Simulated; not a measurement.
Input and command of a plane-wave DFT calculation:

```yaml
crystal:
  lattice:
    - [2.971, 0.0, 0.0]
    - [0.0, 2.971, 0.0]
    - [0.0, 0.0, 3.825]
  atoms:
    - { symbol: Hg, position: [0.0, 0.0, 0.0] }
    - { symbol: Pt, position: [0.5297503695, 0.4702496305, 0.5] }
basis:
  ecutwfc: 420
kpoints:
  mp_grid: { grid: [16, 16, 12] }
hamiltonian:
  xc: pbesol
scf:
  occupations: { method: gaussian, width: 0.15 }
output:
  forces: true
  stress: true
  eigenvalues: true
```

```bash
dft run input.yaml --threads 1 --pin off --max-ram 2560MiB --backend cpu --events-out ev --progress --plain --runs-dir out
```

Processor: Arm Neoverse N1, 1 thread, on a host shared with other jobs.

Question: Estimate time, memory and problem size.

Answer: About 50 s on 1 thread of Arm Neoverse N1 (shared host), peak memory 0.61 GiB. It solves 23 bands at 511 k points (the mesh reduced by symmetry) with about 633 plane waves, in 7 SCF iterations.
